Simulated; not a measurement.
**Band structure of CrN**

```
Cr N
1.0
     0.00000    2.07200    2.07200
     2.07200    0.00000    2.07200
     2.07200    2.07200    0.00000
Cr N
1 1
Direct
  0.00000 0.00000 0.00000
  0.50000 0.50000 0.50000
```

Atom numbers follow the list: Cr1, N2.

The conventional cell has a = 4.144 Å, b = 4.144 Å, c = 4.144 Å, α = 90.00°, β = 90.00°, γ = 90.00°. Around Cr (atom 1) lie 6 N at 2.07 Å. Around N (atom 2) lie 6 Cr at 2.07 Å.

The cell is COD entry 1010974, as deposited and not checked against the literature; nothing was relaxed.

Other magnetic orders may lie lower; this is the state that the run reached.

These are results of DFT, PBE, all-electron LAPW, scalar-relativistic, not measurements.

The runs use a Γ-centred 14×14×14 k mesh, Fermi–Dirac smearing of 0.05 eV, basis error target 0.5 meV/atom, spin-polarised from start moments Cr1 3 μB, ending with a cell moment of 2.46 μB.

Points in fractions of the reciprocal vectors of this cell: Γ (0, 0, 0), X (0.5, 0, 0.5), U (0.625, 0.25, 0.625), K (0.375, 0.375, 0.75), L (0.5, 0.5, 0.5), W (0.5, 0.25, 0.75). The path joins them by straight lines in the order Γ–X–U–K–Γ–L–W–X; legs that retrace an earlier one aren't tabulated. Energies are in eV from the Fermi level.

Task: Is there a gap?

Result: none: bands cross the Fermi level, a metal.

Task: List the levels between -5 and 5 eV at the symmetry points.

Result: 
Γ spin-up: -2.44 (×3), -1.63 (×3), -1.15 (×2)
Γ spin-down: -1.65 (×3), 0.04 (×3), 0.39 (×2)
X spin-up: -4.20, -3.26 (×2), -0.37, -0.35 (×2), 1.57
X spin-down: -3.18 (×2), -2.16, 1.24, 2.57 (×2), 3.12
U spin-up: -4.69, -1.79, -0.62, -0.06, 1.57, 1.96
U spin-down: -4.27, 0.15, 2.24, 2.56, 3.08, 3.23
K spin-up: -4.69, -1.79, -0.62, -0.06, 1.57, 1.96
K spin-down: -4.27, 0.15, 2.24, 2.56, 3.08, 3.23
L spin-up: -0.75 (×2), 0.22, 4.16 (×2)
L spin-down: 1.95 (×2), 2.60
W spin-up: -0.77 (×2), -0.35, 1.10, 1.88
W spin-down: 1.41 (×2), 2.57, 2.65, 3.26

Timing: the run behind this (2 atoms in its input) took 76 s of wall time on one thread (processor not recorded). The program was a development build.
